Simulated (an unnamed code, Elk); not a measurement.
Deforming CdTe

```yaml
crystal:
  lattice:
    - [4.63327, 0.00000, 0.00000]
    - [-2.31663, 4.01253, 0.00000]
    - [0.00000, 0.00000, 7.60243]
  atoms:
    - { symbol: Cd, position: [0.33333, 0.66667, 0.00036] }
    - { symbol: Cd, position: [0.66667, 0.33333, 0.50036] }
    - { symbol: Te, position: [0.33333, 0.66667, 0.37464] }
    - { symbol: Te, position: [0.66667, 0.33333, 0.87464] }
```

Atom numbers follow the list: Cd1, Cd2, Te3, Te4.

The cell is the one relaxed in the Materials Project (mp-12779), not relaxed further here; entries there can be hypothetical.

No spin–orbit coupling, which matters for the heavy atoms here.

These are results of DFT, PBE, all-electron APW+lo, Dirac cores, scalar-relativistic bands (Elk 11.2.3 with local patches), not measurements.

The runs use a Γ-centred 7×7×4 k mesh, Fermi–Dirac smearing of 0.0272 eV, R·Kmax = 8 on the mean sphere radius, lmax = 10, no spin polarisation; the unnamed code's LAPW agrees with Elk's plain run of this crystal within 0.15 eV in the gap (where the two part, Elk's levels and gaps are left out).

x, y and z are the Cartesian axes of the cell as listed; fractional coordinates follow a strain, and an engineering shear is twice the off-diagonal strain component.

Vzz stands for the principal value of largest size of the field-gradient tensor, whatever its axis.

No spin–orbit coupling: at heavy atoms the gradients can be off by tens of per cent for that reason.

**Question.** One change gave: Vzz in 10²¹ V/m²: Cd1 0.09 → 1.46 (η = 0.91), Cd2 0.09 → -0.99 (η = 0.30), Te3 0.86 → 2.16 (η = 0.33), Te4 0.86 → 1.45 (η = 0.50); gap on the k mesh 0.68 → 0.65 eV. Which change was it?
A. equal xy, yz and zx engineering shear strains of +2 %
B. equal xy, yz and zx engineering shear strains of -1 %
C. equal xy, yz and zx engineering shear strains of -3 %
D. equal xy, yz and zx engineering shear strains of -2 %

**Answer.** A. For equal xy, yz and zx engineering shear strains of -3 %: Vzz in 10²¹ V/m²: Cd1 0.09 → -2.26 (η = 0.71), Cd2 0.09 → 1.46 (η = 0.46), Te3 0.86 → -3.05 (η = 0.33), Te4 0.86 → -2.08 (η = 0.47); gap on the k mesh 0.68 → 0.61 eV. For equal xy, yz and zx engineering shear strains of -1 %: Vzz in 10²¹ V/m²: Cd1 0.09 → -0.77 (η = 0.64), Cd2 0.09 → 0.48 (η = 0.59), Te3 0.86 → -1.17 (η = 0.89), Te4 0.86 → 0.99 (η = 0.77); gap on the k mesh 0.68 → 0.66 eV. For equal xy, yz and zx engineering shear strains of -2 %: Vzz in 10²¹ V/m²: Cd1 0.09 → -1.51 (η = 0.70), Cd2 0.09 → 0.97 (η = 0.49), Te3 0.86 → -2.10 (η = 0.48), Te4 0.86 → -1.45 (η = 0.70); gap on the k mesh 0.68 → 0.64 eV.

Wall time of the runs with 4 atoms in the input: unnamed code, 3.1 min. They ran on one thread of Arm Neoverse N1 or Intel Xeon 6975P-C (Granite Rapids), where recorded. The times give a sense of scale. Some hosts were shared with other jobs. The unnamed code was a development build.
